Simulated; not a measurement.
# RbTeAu: a listed cell, distorted in several ways

Aim: see how energy, forces, stress and gap of RbTeAu answer to distortions that keep the symmetry, other functionals. Nothing is relaxed unless a step says so.

Computed with an electronic-structure code (DFT PBE, scalar-relativistic, plane waves, PAW, unless a step's input says otherwise).

2 further runs of the same task are left out: 2 that didn't finish.

## 1. The structure to begin with

It takes space group Pmma (No. 51, orthorhombic). The conventional cell has a = 5.936 Å, b = 5.078 Å, c = 7.205 Å, α = 90.00°, β = 90.00°, γ = 90.00°. Rb (site symmetry mm2) has 4 Au at 3.62 Å and 6 Te at 3.90 to 3.91 Å as nearest neighbours. Around Te (site symmetry mm2) lie 2 Au at 2.60 Å. Au (site symmetry 2/m) has 2 Te at 2.60 Å and 2 Au at 2.97 Å as nearest neighbours.

Coordinates:

```xyz
6
Lattice="5.9360 0.0000 0.0000 0.0000 5.0780 0.0000 0.0000 0.0000 7.2050" Properties=species:S:1:pos:R:3 pbc="T T T"
Rb    1.4840    2.5390    5.0961
Rb    4.4520    2.5390    2.1089
Te    1.4840    0.0000    2.1363
Te    4.4520    0.0000    5.0687
Au    0.0000    0.0000    0.0000
Au    2.9680    0.0000    0.0000
```

The structure comes from the Crystallography Open Database.

## 2. Functional and cell changed: LDA

The change: strain xx, yy, zz, yz, xz, xy = +3.7, +3.7, +3.7, +0.0, +0.0, +0.0 %.

input.yaml reads:

```yaml
crystal:
  lattice:
    - [6.154148, 0.0, 0.0]
    - [0.0, 5.2646165, 0.0]
    - [0.0, 0.0, 7.46978375]
  atoms:
    - { symbol: Rb, position: [0.25, 0.5, 0.7073] }
    - { symbol: Rb, position: [0.75, 0.5, 0.2927] }
    - { symbol: Te, position: [0.25, 0.0, 0.2965] }
    - { symbol: Te, position: [0.75, 0.0, 0.7035] }
    - { symbol: Au, position: [0.0, 0.0, 0.0] }
    - { symbol: Au, position: [0.5, 0.0, 0.0] }
basis:
  ecutwfc: 420
kpoints:
  mp_grid: { grid: [6, 6, 4] }
hamiltonian:
  xc: lda
scf:
  occupations: { method: gaussian, width: 0.02 }
output:
  forces: true
  stress: true
  eigenvalues: true
```

Run with:

```console
dft run input.yaml --threads 1 --pin off --max-ram 1331MiB --backend cpu --events-out ev --progress --plain --runs-dir out
```

The log of the run, cut to the lines that bear on the results:

```text
Warning: RAYON_NUM_THREADS=1 ignored (pool sized by the plan → 1); use --threads N
[...]
Pseudopotentials: kind: paw
Pseudopotential: Rb, paw, valence charge 9, recommended cutoff 420 eV (normal), Rb.paw
Pseudopotential: Te, paw, valence charge 16, recommended cutoff 420 eV (normal), Te.paw
Pseudopotential: Au, paw, valence charge 19, recommended cutoff 420 eV (normal), Au.paw
Functional definition: SPW92
[...]
Crystal: 6 atoms, lattice volume = 242.015 Å³
Basis set: ecut = 420 eV, 4781 PW (Γ)
Bands: 53, of which v1, the nominal top of the filled ones, is band 44 counted from 1 (43 counted from 0)
Symmetry: 8 space group operations
Space group: Pmma (ITA 51), of the structure as read, at distance tolerance 6.2e-5 Å
k-points: 48 of 144
[...]
SCF iter   1: F=—  HF=-45728.933460 eV  |F-HF|=—  |Δ(HF+E_count)|=         —  Δρ=4.53e-3  dr2=4.23e-2  ethr=1.77e-3  ⟨swp⟩=8.5  Hψ=10589  notcnv=0  defer=3
[...]
SCF iter   8: F=-45728.922709 eV  HF=-45728.922709 eV  |F-HF|=1.86e-9  |Δ(HF+E_count)|=   1.27e-8  Δρ=2.14e-6  dr2=1.17e-8  ethr=1.14e-10  ⟨swp⟩=11.2  Hψ=10897  notcnv=0
[...]
SCF converged after 8 iterations
Free energy (F): -45728.922709 eV
[...]
E sigma→0 (E₀):  -45728.922709 eV
Fermi energy:    6.005487 eV
[...]
--- Forces (eV/Å), atoms counted from 1 ---
  atom   1  Rb     0.00000000     0.00000000     0.13426748
  atom   2  Rb    -0.00000000    -0.00000000    -0.13426748
  atom   3  Te     0.00000000    -0.00000000    -1.17045843
  atom   4  Te    -0.00000000     0.00000000     1.17045843
  atom   5  Au     0.00000000    -0.00000000     0.00000000
  atom   6  Au     0.00000000    -0.00000000     0.00000000
[...]
--- Stress (GPa, compression-positive) ---
       -4.855154       0.000000       0.000000
        0.000000      -1.971979       0.000000
        0.000000       0.000000      -5.598958
  P = ⅓ Tr σ = -4.1420 GPa (-41.420 kbar)
--- Band table (eV; the first three rows and the last of 48) ---
[...]
```

Run time: 19 s. Hardware: 1 thread of an x86-64 CPU, shared host; peak memory 0.77 GiB.

## 3. Variant: accuracy medium, ecutwfc left out

Edit input.yaml of step 2 so:

```diff
@@ -12,4 +12,2 @@
     - { symbol: Au, position: [0.5, 0.0, 0.0] }
-basis:
-  ecutwfc: 420
 kpoints:
@@ -22,3 +20,4 @@
   forces: true
+  eigenvalues: true
   stress: true
-  eigenvalues: true
+accuracy: medium
```

Run with:

```console
dft run input.yaml --threads 1 --pin off --max-ram 1331MiB --backend cpu --events-out ev --progress --plain --runs-dir out
```

The log of the run, cut to the lines that bear on the results:

```text
Warning: RAYON_NUM_THREADS=1 ignored (pool sized by the plan → 1); use --threads N
[...]
[... 5 set-up lines as earlier in the session ...]
[...]
Crystal: 6 atoms, lattice volume = 242.015 Å³
Basis set: ecut = 420 eV, 4781 PW (Γ)
Bands: 53, of which v1, the nominal top of the filled ones, is band 44 counted from 1 (43 counted from 0)
[... 2 set-up lines as earlier in the session ...]
k-points: 48 of 144
[...]
SCF iter   1: F=—  HF=-45728.933460 eV  |F-HF|=—  |Δ(HF+E_count)|=         —  Δρ=4.53e-3  dr2=4.23e-2  ethr=1.77e-3  ⟨swp⟩=8.5  Hψ=10589  notcnv=0  defer=3
[...]
SCF iter   8: F=-45728.922709 eV  HF=-45728.922709 eV  |F-HF|=1.86e-9  |Δ(HF+E_count)|=   1.27e-8  Δρ=2.14e-6  dr2=1.17e-8  ethr=1.14e-10  ⟨swp⟩=11.2  Hψ=10897  notcnv=0
[...]
SCF converged after 8 iterations
Free energy (F): -45728.922709 eV
[...]
E sigma→0 (E₀):  -45728.922709 eV
Fermi energy:    6.005487 eV
[...]
--- Forces (eV/Å), atoms counted from 1 ---
  atom   1  Rb     0.00000000     0.00000000     0.13426748
  atom   2  Rb    -0.00000000    -0.00000000    -0.13426748
  atom   3  Te     0.00000000    -0.00000000    -1.17045843
  atom   4  Te    -0.00000000     0.00000000     1.17045843
  atom   5  Au     0.00000000    -0.00000000     0.00000000
  atom   6  Au     0.00000000    -0.00000000     0.00000000
[...]
--- Stress (GPa, compression-positive) ---
       -4.855154       0.000000       0.000000
        0.000000      -1.971979       0.000000
        0.000000       0.000000      -5.598958
  P = ⅓ Tr σ = -4.1420 GPa (-41.420 kbar)
--- Band table (eV; the first three rows and the last of 48) ---
[...]
```

Run time: 19 s. Hardware: 1 thread of an x86-64 CPU, shared host; peak memory 0.76 GiB.

| run | ending | energy change | pressure (GPa) | gap (eV) | force (eV/Å) | cycles | time |
| --- | --- | --- | --- | --- | --- | --- | --- |
| step 2 | converged | 0 | -4.1 | 1.02 | 1.17 | 8 | 19 s |
| variant | converged | 0.0 meV/atom | -4.1 | 1.02 | 1.17 | 8 | 19 s |

The changed keys (accuracy and ecutwfc) make no visible difference here (energy 0.0 meV/atom).

## 4. A distortion that keeps the symmetry

The change: strain xx, yy, zz, yz, xz, xy = +3.6, +5.0, +5.2, +0.0, +0.0, +0.0 %; atoms moved by 0.15 Å root mean square, at most 0.19 Å.

input.yaml reads:

```yaml
crystal:
  lattice:
    - [6.14862752, 0.0, 0.0]
    - [0.0, 5.33073206, 0.0]
    - [0.0, 0.0, 7.5787954]
  atoms:
    - { symbol: Rb, position: [0.25, 0.5, 0.6803085057] }
    - { symbol: Rb, position: [0.75, 0.5, 0.3196914943] }
    - { symbol: Te, position: [0.25, 0.0, 0.3204110016] }
    - { symbol: Te, position: [0.75, 0.0, 0.6795889984] }
    - { symbol: Au, position: [0.0, 0.0, 0.0] }
    - { symbol: Au, position: [0.5, 0.0, 0.0] }
basis:
  ecutwfc: 420
kpoints:
  mp_grid: { grid: [6, 6, 4] }
hamiltonian:
  xc: pbe
scf:
  occupations: { method: gaussian, width: 0.02 }
output:
  forces: true
  stress: true
  eigenvalues: true
```

Run with:

```console
dft run input.yaml --threads 1 --pin off --max-ram 1331MiB --backend cpu --events-out ev --progress --plain --runs-dir out
```

The log of the run, cut to the lines that bear on the results:

```text
Warning: RAYON_NUM_THREADS=1 ignored (pool sized by the plan → 1); use --threads N
[...]
[... 4 set-up lines as earlier in the session ...]
Functional definition: PBE
[...]
Crystal: 6 atoms, lattice volume = 248.408 Å³
Basis set: ecut = 420 eV, 4861 PW (Γ), exchange–correlation on 90×72×108 points (8 copies of the dense FFT grid, shifted against one another)
Bands: 53, of which v1, the nominal top of the filled ones, is band 44 counted from 1 (43 counted from 0)
[... 1 set-up line as earlier in the session ...]
Space group: Pmma (ITA 51), of the structure as read, at distance tolerance 6.3e-5 Å
k-points: 48 of 144
[...]
SCF iter   1: F=—  HF=-46796.703906 eV  |F-HF|=—  |Δ(HF+E_count)|=         —  Δρ=1.01e-3  dr2=4.40e-3  ethr=1.77e-3  ⟨swp⟩=8.7  Hψ=10745  notcnv=0  defer=2
[...]
SCF iter   7: F=-46796.707096 eV  HF=-46796.707096 eV  |F-HF|=8.27e-9  |Δ(HF+E_count)|=   1.48e-7  Δρ=3.12e-6  dr2=4.73e-8  ethr=1.14e-10  ⟨swp⟩=10.5  Hψ=10679  notcnv=0
[...]
SCF converged after 7 iterations
Free energy (F): -46796.707096 eV
[...]
E sigma→0 (E₀):  -46796.707096 eV
Fermi energy:    5.951157 eV
[...]
--- Forces (eV/Å), atoms counted from 1 ---
  atom   1  Rb     0.00000000     0.00000000     0.28445625
  atom   2  Rb    -0.00000000    -0.00000000    -0.28445625
  atom   3  Te     0.00000000    -0.00000000    -1.82548390
  atom   4  Te    -0.00000000     0.00000000     1.82548390
  atom   5  Au    -0.00000000    -0.00000000     0.00000000
  atom   6  Au     0.00000000    -0.00000000     0.00000000
[...]
--- Stress (GPa, compression-positive) ---
       -3.705061       0.000000       0.000000
        0.000000      -0.532294       0.000000
        0.000000       0.000000      -5.576352
  P = ⅓ Tr σ = -3.2712 GPa (-32.712 kbar)
--- Band table (eV; the first three rows and the last of 48) ---
[...]
```

It took 25 s on 1 thread of an x86-64 CPU, shared host; peak memory 0.79 GiB.

## 5. A change within the space group

What differs from the listed cell: strain xx, yy, zz, yz, xz, xy = +5.3, +1.8, +2.8, +0.0, +0.0, +0.0 %; atoms moved by 0.06 Å root mean square, at most 0.10 Å.

input.yaml reads:

```yaml
crystal:
  lattice:
    - [6.25013312, 0.0, 0.0]
    - [0.0, 5.16772826, 0.0]
    - [0.0, 0.0, 7.40796485]
  atoms:
    - { symbol: Rb, position: [0.25, 0.5, 0.7039427629] }
    - { symbol: Rb, position: [0.75, 0.5, 0.2960572371] }
    - { symbol: Te, position: [0.25, 0.0, 0.3105275886] }
    - { symbol: Te, position: [0.75, 0.0, 0.6894724114] }
    - { symbol: Au, position: [0.0, 0.0, 0.0] }
    - { symbol: Au, position: [0.5, 0.0, 0.0] }
basis:
  ecutwfc: 420
kpoints:
  mp_grid: { grid: [6, 6, 4] }
hamiltonian:
  xc: pbe
scf:
  occupations: { method: gaussian, width: 0.02 }
output:
  forces: true
  stress: true
  eigenvalues: true
```

Run with:

```console
dft run input.yaml --threads 1 --pin off --max-ram 1331MiB --backend cpu --events-out ev --progress --plain --runs-dir out
```

The log of the run, cut to the lines that bear on the results:

```text
Warning: RAYON_NUM_THREADS=1 ignored (pool sized by the plan → 1); use --threads N
[...]
[... 5 set-up lines as earlier in the session ...]
[...]
Crystal: 6 atoms, lattice volume = 239.270 Å³
Basis set: ecut = 420 eV, 4721 PW (Γ), exchange–correlation on 90×72×100 points (8 copies of the dense FFT grid, shifted against one another)
Bands: 53, of which v1, the nominal top of the filled ones, is band 44 counted from 1 (43 counted from 0)
[... 2 set-up lines as earlier in the session ...]
k-points: 48 of 144
[...]
SCF iter   1: F=—  HF=-46797.108736 eV  |F-HF|=—  |Δ(HF+E_count)|=         —  Δρ=9.57e-4  dr2=3.07e-3  ethr=1.77e-3  ⟨swp⟩=8.6  Hψ=10727  notcnv=0  defer=4
[...]
SCF iter   7: F=-46797.111692 eV  HF=-46797.111692 eV  |F-HF|=2.75e-8  |Δ(HF+E_count)|=   3.18e-9  Δρ=5.26e-6  dr2=9.59e-8  ethr=1.14e-10  ⟨swp⟩=8.4  Hψ=12800  notcnv=0
[...]
SCF converged after 7 iterations
Free energy (F): -46797.111692 eV
[...]
E sigma→0 (E₀):  -46797.111692 eV
Fermi energy:    6.455531 eV
[...]
--- Forces (eV/Å), atoms counted from 1 ---
  atom   1  Rb    -0.00000000     0.00000000     0.07827259
  atom   2  Rb     0.00000000    -0.00000000    -0.07827259
  atom   3  Te     0.00000000    -0.00000000    -1.38914581
  atom   4  Te    -0.00000000     0.00000000     1.38914581
  atom   5  Au     0.00000000     0.00000000    -0.00000000
  atom   6  Au     0.00000000     0.00000000     0.00000000
[...]
--- Stress (GPa, compression-positive) ---
       -2.967989       0.000000       0.000000
        0.000000       0.113288       0.000000
        0.000000       0.000000      -4.206632
  P = ⅓ Tr σ = -2.3538 GPa (-23.538 kbar)
--- Band table (eV; the first three rows and the last of 48) ---
[...]
```

Run time: 23 s. Hardware: 1 thread of an x86-64 CPU, shared host; peak memory 0.77 GiB.

## 6. A distortion that keeps the symmetry

The change: strain xx, yy, zz, yz, xz, xy = +3.5, +5.2, +1.3, +0.0, +0.0, +0.0 %; atoms moved by 0.10 Å root mean square, at most 0.17 Å.

input.yaml reads:

```yaml
crystal:
  lattice:
    - [6.14292896, 0.0, 0.0]
    - [0.0, 5.34012636, 0.0]
    - [0.0, 0.0, 7.3003942]
  atoms:
    - { symbol: Rb, position: [0.25, 0.5, 0.6835871601] }
    - { symbol: Rb, position: [0.75, 0.5, 0.3164128399] }
    - { symbol: Te, position: [0.25, 0.0, 0.300449938] }
    - { symbol: Te, position: [0.75, 0.0, 0.699550062] }
    - { symbol: Au, position: [0.0, 0.0, 0.0] }
    - { symbol: Au, position: [0.5, 0.0, 0.0] }
basis:
  ecutwfc: 420
kpoints:
  mp_grid: { grid: [6, 6, 4] }
hamiltonian:
  xc: pbe
scf:
  occupations: { method: gaussian, width: 0.02 }
output:
  forces: true
  stress: true
  eigenvalues: true
  populations: true
```

Run with:

```console
dft run input.yaml --threads 1 --pin off --max-ram 1331MiB --backend cpu --events-out ev --progress --plain --runs-dir out
```

The log of the run, cut to the lines that bear on the results:

```text
Warning: RAYON_NUM_THREADS=1 ignored (pool sized by the plan → 1); use --threads N
[...]
[... 5 set-up lines as earlier in the session ...]
[...]
Crystal: 6 atoms, lattice volume = 239.482 Å³
Basis set: ecut = 420 eV, 4677 PW (Γ), exchange–correlation on 90×72×100 points (8 copies of the dense FFT grid, shifted against one another)
Bands: 53, of which v1, the nominal top of the filled ones, is band 44 counted from 1 (43 counted from 0)
[... 2 set-up lines as earlier in the session ...]
k-points: 48 of 144
[...]
SCF converged after 8 iterations
Free energy (F): -46797.312612 eV
[...]
E sigma→0 (E₀):  -46797.312612 eV
Fermi energy:    6.510099 eV
[...]
--- Forces (eV/Å), atoms counted from 1 ---
  atom   1  Rb     0.00000000     0.00000000     0.25346638
  atom   2  Rb     0.00000000    -0.00000000    -0.25346638
  atom   3  Te     0.00000000    -0.00000000    -0.48893559
  atom   4  Te     0.00000000     0.00000000     0.48893559
  atom   5  Au     0.00000000     0.00000000    -0.00000000
  atom   6  Au     0.00000000     0.00000000    -0.00000000
[...]
--- Stress (GPa, compression-positive) ---
       -1.145451       0.000000       0.000000
        0.000000      -0.586283      -0.000000
        0.000000      -0.000000      -1.396944
  P = ⅓ Tr σ = -1.0429 GPa (-10.429 kbar)
--- Band table (eV; the first three rows and the last of 48) ---
[...]
--- Löwdin populations: 6 sites ---
  site symbol       q [e]
     0     Rb      8.3396
     1     Rb      8.3396
     2     Te     16.6300
     3     Te     16.6300
     4     Au     18.8713
     5     Au     18.8713
  spilling = 0.003616 (of n_electrons = 88.000000)
```

It took 29 s on 1 thread of an x86-64 CPU, shared host; peak memory 0.76 GiB.

Site by site:

| atom | Löwdin electrons |
| --- | --- |
| Rb1 | 8.34 |
| Rb2 | 8.34 |
| Te3 | 16.63 |
| Te4 | 16.63 |
| Au5 | 18.87 |
| Au6 | 18.87 |

The Löwdin counts miss 0.32 of the 88 electrons, which the atomic orbitals do not span, so they are no charges.

## 7. Summary of results

```
step                                  case  energy (meV/atom)  pressure (GPa)  largest force (eV/Å)  gap on the mesh (eV)
                  listed cell, run earlier                  0             1.8                  0.56                  0.90
   2      functional and cell changed: LDA                n/a            -4.1                  1.17                  1.02
   4  a distortion that keeps the symmetry             +104.0            -3.3                  1.83                  1.29
   5       a change within the space group              +36.6            -2.4                  1.39                  1.24
   6  a distortion that keeps the symmetry               +3.1            -1.0                  0.49                  1.29
```

Energies are counted from the listed cell, with the smearing taken to zero. Other atoms or functionals have another zero of energy (n/a). 

What this shows: At the listed geometry the pressure is 1.8 GPa and the largest force 0.56 eV/Å: not this functional's equilibrium. The comparable points lie above the listed cell. The costliest is step 4, at 104 meV/atom. Among the distorted cells of the listed formula and level the largest force, 1.83 eV/Å, comes in step 4, shared by 2 atoms. Among the distorted cells of the listed formula and level the gap runs from 1.24 eV to 1.29 eV. These runs have no spin-orbit coupling; with Au, Te it would split and shift bands.

The gaps are Kohn-Sham values of a semilocal functional, not quasiparticle or optical gaps. Such gaps usually fall short of the measured ones; spin-orbit coupling, left out here, narrows gaps with Te, so the two errors partly cancel.
